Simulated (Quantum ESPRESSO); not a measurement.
The system is NiPt.

```
Pt Ni
1.0
     2.70994    0.00000    0.00000
     0.00000    2.70994    0.00000
     0.00000    0.00000    3.57832
Pt Ni
1 1
Direct
  0.00000 0.00000 0.00000
  0.50000 0.50000 0.50000
```

The cell comes from a database or a generator and needn't be the stable form of this composition.

Base run:

| Item | Value |
| --- | --- |
| Program | Quantum ESPRESSO 7.5 |
| Functional | PBEsol |
| Potentials or basis | GBRV 1.5 PBEsol |
| Cutoff | 612 eV |
| Density cutoff | 4898 eV |
| k mesh | 8 × 8 × 7 |
| Occupations | fermi-dirac, width 0.05 eV |
| Spin | collinear spin, ferromagnetic start |
| Starting moments | [0.0, 1.0] μB |
| Hubbard terms | Ni d U = 4 eV, Pt d U = 4 eV |

Its results: band gap on the k mesh none (metal or under the smearing width); pressure 5.1 GPa; net moment 1.43 μB per cell; site moments Pt +0.31; Ni +1.19 μB.

Question: After a change of settings the same cell gave: band gap on the k mesh none (metal or under the smearing width); pressure 13.1 GPa; net moment 1.59 μB per cell; site moments Pt +0.24; Ni +1.42 μB. Which change was it?
A. hubbard terms from Ni d U = 4 eV, Pt d U = 4 eV to Ni d U = 2 eV, Pt d U = 2 eV
B. hubbard terms from Ni d U = 4 eV, Pt d U = 4 eV to Ni d U = 6 eV, Pt d U = 6 eV
C. hubbard terms from Ni d U = 4 eV, Pt d U = 4 eV to none

Answer: B.

Caveats: the U is typed as a test and isn't derived for this compound.

Wall-clock times with 2 atoms in the input: PBEsol+U single point (7 runs), 33 to 38 s each; PBEsol single point, 38 s. They ran on 2 MPI ranks of AMD EPYC 7R43 (Zen 3). Launch command: `OMP_NUM_THREADS=1 mpirun -n 2 pw.x -nk 2 -in pw.in > pw.out`. Each time covers all that its run computed. The hosts were shared with other jobs, which can slow a run.
